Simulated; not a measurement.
In2SbAs:

```
Sb In As
1.0
     2.26983    1.31049    7.40137
    -2.26983    1.31049    7.40137
     0.00000   -2.62098    7.40137
Sb In As
1 2 1
Direct
  0.62469 0.62469 0.62469
  0.49513 0.49513 0.49513
  0.00491 0.00491 0.00491
  0.12526 0.12526 0.12526
```

The cell comes from a database or a generator and needn't be the stable form of this composition.

Base run:

| Quantity | Value |
| --- | --- |
| Program | unnamed code |
| Functional | r2SCAN |
| Potentials or basis | built-in PAW |
| Cutoff | 500 eV (not typed: the program's choice for these potentials) |
| k mesh | 7 × 7 × 7 |
| Occupations | fermi-dirac, width 0.05 eV |
| Spin | no spin polarisation |

Its results: band gap on the k mesh none (metal or under the smearing width); pressure -1.7 GPa; largest force 0.044 eV/Å.

Question: The run is repeated on the same cell with these changes: functional from r2SCAN to PBEsol; cutoff from 500 eV (not typed: the program's choice for these potentials) to 420 eV (not typed: the program's choice for these potentials); k mesh from 7 × 7 × 7 to 6 × 6 × 6. What comes out?

Answer: Band gap on the k mesh none (metal or under the smearing width); pressure -2.2 GPa; largest force 0.017 eV/Å.

Several settings changed at once, so the effect can't be laid on one alone.

Caveats: the PAW data sets come from PBE, with cores solved anew for the run's functional, which leaves a small shift of forces and pressure; spin-orbit coupling is left out, which moves the levels of the heavy elements (some runs); the density of states is complete only up to the lowest level of the last band computed (some runs).

Time and hardware: of two timed runs behind this (inputs of 4 atoms), the shorter took 16 s of wall time and the longer 46 s, on 2 threads of Arm Neoverse V2 or Intel Xeon Platinum 8375C (Ice Lake). Among them: r2SCAN band structure, 46 s. Launch command: `dft run input.yaml --threads 2 --pin off --max-ram 5632MiB --backend cpu --events-out ev --progress --plain --runs-dir out`. The hosts were shared, so the times are rough. The program was a development build.
